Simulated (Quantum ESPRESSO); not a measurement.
# CuO under changes of volume

One of the cells (10.729 Å³/atom); the others are scaled copies at fixed shape and fractional positions:

```xyz
4
Lattice="2.8795 0.0000 0.0000 0.0391 2.8793 0.0000 0.0175 0.0172 5.1763" Properties=species:S:1:pos:R:3 pbc="T T T"
Cu    0.0195    1.4396    0.0000
Cu    1.4485    0.0086    2.5882
O     2.8881    0.0177    3.8817
O     0.0479    2.8788    1.2947
```

The cell comes from a database or a generator and needn't be the stable form of this composition.

* Program: Quantum ESPRESSO 7.5
* Functional: PBE
* Potentials or basis: SSSP 1.3 efficiency PBE
* Cutoff: 748 eV
* Density cutoff: 5987 eV
* k mesh: 9 × 9 × 5
* Occupations: fermi-dirac, width 0.05 eV
* Spin: no spin polarisation

```tsv
volume (Å³/atom)	energy over the lowest point (meV/atom)	pressure (GPa)	largest force (eV/Å)
10.085	56.07	18.5	0.012
10.300	33.96	13.7	0.012
10.515	?	?	?
10.729	7.23	5.6	0.012
10.944	1.44	2.2	0.012
11.158	0.00	-0.8	0.013
11.373	2.46	-3.6	0.013
```

Question: What does the run at 10.515 Å³/atom give?

Answer: Energy over the lowest point 17.88 meV/atom; pressure 9.4 GPa; largest force 0.011 eV/Å.

Worked out: A Birch-Murnaghan fit of order 3 (a polynomial in V^(-2/3)) to the other rows has its minimum at 11.13 Å³/atom with B0 = V·E''(V) = 154 GPa and B' = 4.5 at fixed shape and positions, which overstates the stiffness. It gives 17.87 meV/atom at 10.515 Å³/atom, against the run's 17.88, and -dE/dV = 9.9 GPa, against 9.4.

Energies are extrapolated to zero smearing.

Caveats: the run has no spin polarisation.

Cost: 7 timed runs behind this (PBE single point; inputs of 4 atoms) took 4.2 to 6.4 min of wall time each (median 5.2 min), on 2 threads of Arm Neoverse V1. Launch command: `OMP_NUM_THREADS=2 pw.x -in pw.in > pw.out`. The hosts were shared with other jobs.
